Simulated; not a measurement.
Theory: DFT PBE, scalar-relativistic, plane waves, PAW. All cells share a 420 eV cutoff and Γ-centred k meshes spaced at most about 0.3 Å⁻¹ (2π included). No spin polarisation.

All energies are static (0 K, no zero-point motion).

Two forms of Si3N4 were relaxed alike.

A.

```
Si N
1.0
     0.00000    3.89462    3.89462
     3.89462    0.00000    3.89462
     3.89462    3.89462    0.00000
Si N
6 8
Direct
  0.62500 0.62500 0.12500
  0.62500 0.12500 0.62500
  0.12500 0.62500 0.62500
  0.62500 0.62500 0.62500
  0.25000 0.25000 0.25000
  0.00000 0.00000 0.00000
  0.86754 0.86754 0.86754
  0.85263 0.38246 0.38246
  0.38246 0.38246 0.85263
  0.38246 0.85263 0.38246
  0.86754 0.86754 0.39737
  0.86754 0.39737 0.86754
  0.38246 0.38246 0.38246
  0.39737 0.86754 0.86754
```

B.

```
Si N
1.0
     4.13078    0.00000    0.00000
     0.00000    4.13078    0.00000
     0.00000    0.00000    4.13078
Si N
3 4
Cartesian
  0.0000 0.0000 2.0654
  2.0654 0.0000 0.0000
  0.0000 2.0654 0.0000
  0.9894 0.9894 3.1414
  3.1414 3.1414 3.1414
  0.9894 3.1414 0.9894
  3.1414 0.9894 0.9894
```

Question: Which form is favoured at zero pressure, and by what margin per atom?

Answer: A is lower, by 100 meV/atom. A has space group Fd-3m (No. 227), 8.4 Å³/atom and a gap of 3.34 eV on its mesh; B has space group P-43m (No. 215), 10.1 Å³/atom and a gap of 2.73 eV. Counting N atoms around Si (those within 1.25 times the shortest such distance or 1.15 times the sum of covalent radii, 1.27 where that leaves under three; a slash parts the counts of unlike sites), A has Si 4/6 and B has Si 4. The denser one is the lower, and pressure would at first widen the difference. In A, around Si on a site of symmetry -3m lie 6 N at 1.89 Å; around Si on a site of symmetry -43m lie 4 N at 1.79 Å; around N lie 4 Si at 1.79–1.89 Å. In B, Si has 4 N at 1.77 Å; N is surrounded by 3 Si at 1.77 Å. Origin: A, reached from a Materials Project cell, among other starts; B, invented. The lowest form computed isn't among them: it has space group P6_3/m (No. 176), 10.6 Å³/atom, is reached from a measured cell (COD) and lies 143 meV/atom below the best shown.

Kohn–Sham gaps at this level usually fall short of measured ones. Cells relaxed within their symmetry can be saddle points. Some structure types and database cells were kept out of the candidates from the start, so a known form may be missing.
